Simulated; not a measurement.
# TiPd: the effect of functional

TiPd:

```
CELL_PARAMETERS angstrom
2.79582 0.00000 0.00000
0.00000 2.79582 0.00000
0.00000 0.00000 3.83982
ATOMIC_POSITIONS crystal
Pd 0.50000 0.50000 0.50000
Ti 0.00000 0.00000 0.00000
```

The cell comes from a database or a generator and needn't be the stable form of this composition.

The cell isn't the ideal one: volume scaled by 0.98.

Alike in all runs:

| Property | Result |
| --- | --- |
| Program | unnamed code |
| Task | single point |
| Potentials or basis | built-in PAW |
| k mesh | 9 × 9 × 7 |
| Occupations | fermi-dirac, width 0.05 eV |
| Spin | no spin polarisation |

| functional | cutoff | pressure (GPa) |
| --- | --- | --- |
| LDA | 420 eV (not typed: the program's choice for these potentials) | -5.9 |
| PBEsol | 420 eV (not typed: the program's choice for these potentials) | -0.7 |
| r2SCAN | 500 eV (not typed: the program's choice for these potentials) | ? |

Task: What does the run with functional r2SCAN give?

Result: Pressure 3.4 GPa.

Caveats: the PAW data sets come from PBE, with cores solved anew for the run's functional, which leaves a small shift of forces and pressure.

Runs at the PBE level aren't shown here.

Wall times with 2 atoms in the input: LDA single point, 1.7 s; PBEsol single point, 2.4 s; r2SCAN single point, 5.4 s. They ran on one thread of Intel Xeon at 2.3 GHz. The times give a sense of scale, and aren't a controlled comparison. The hosts were shared, and the program was a development build.
